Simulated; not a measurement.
**Ca₂TiAlSi₂O₉F — ⁴³Ca NMR of the central transition**

Cell: a Materials Project structure (computed, not necessarily an observed phase), taken as it stands.

```
CELL_PARAMETERS angstrom
5.42506 0.00000 0.00000
-1.47293 5.26797 0.00000
-1.77707 -2.40434 6.49371
ATOMIC_POSITIONS crystal
Ca 0.17100 0.84010 0.75570
Ca 0.82875 0.16149 0.24437
Ti 0.50617 0.49336 0.47818
Al 0.50106 0.49889 0.00419
Si 0.17849 0.81020 0.24471
Si 0.82005 0.19080 0.75685
O 0.60641 0.19692 0.88454
O 0.18792 0.60984 0.38528
O 0.39038 0.80412 0.11470
O 0.81385 0.39265 0.61860
O 0.25304 0.12005 0.40772
O 0.13002 0.25940 0.90800
O 0.74372 0.87935 0.59865
O 0.86960 0.74147 0.09027
O 0.56954 0.42894 0.24652
F 0.43001 0.57242 0.76172
```

Atoms are numbered from 1 in the order listed; like atoms form one site, named after its first atom.

Method: Kohn–Sham DFT, r2SCAN, plane waves and PAW (field gradients read without the response of the frozen cores, which leaves them typically 4 to 6 % off), scalar-relativistic, 500 eV cutoff, Γ-centred 5×5×4 k-points, Fermi–Dirac smearing 0.02 eV.

⁴³Ca has I = 7/2 and Q = -40.80 mb (Pyykkö 2018); at 23.5 T its Larmor frequency is ν₀ = 67.4 MHz. Only the quadrupole interaction is simulated: positions count from each site's isotropic chemical shift, and J coupling is left out, as are shift anisotropy and dipolar coupling, which fast spinning averages.

(1) Give C_Q, η, the quadrupolar product P_Q = |C_Q|(1 + η²/3)^½, the second-order isotropic shift and the breadth of the pattern (fast magic-angle spinning) for each Ca site.

## Answers

(1) 

```
site                        first shell  C_Q (MHz)     η  P_Q (MHz)  δ_QIS (ppm)  breadth (kHz)
 Ca1  1 F at 2.29 Å, 6 O at 2.37–2.66 Å      -5.06  0.17       5.08        -14.5           2.19
 Ca2                 7 O at 2.29–2.68 Å      -5.70  0.43       5.88        -19.4           3.03
```

δ_QIS = −(ν_Q²/30ν₀²)[I(I+1) − 3/4](1 + η²/3) × 10⁶ ppm with ν_Q = 3|C_Q|/[2I(2I−1)]; it falls as 1/B₀² in ppm, and the breadth as 1/B₀ in kHz.

At this cell the r2SCAN pressure is -6 GPa, so with r2SCAN the cell would shrink if it were relaxed. The entry's cell may itself be off. The largest force is 0.4 eV/Å, so the atoms aren't at the calculated equilibrium and relaxing them would move these values.

The run behind this (16 atoms in its input) took 48 s of wall time on one thread of AMD EPYC 9R45 (Zen 5), with a peak memory of 1.1 GiB. The command was `dft run input.yaml --threads 1 --pin off --max-ram 3072MiB --backend cpu --events-out ev --progress --plain --runs-dir out`. The host was shared with other jobs. The program was a development build.
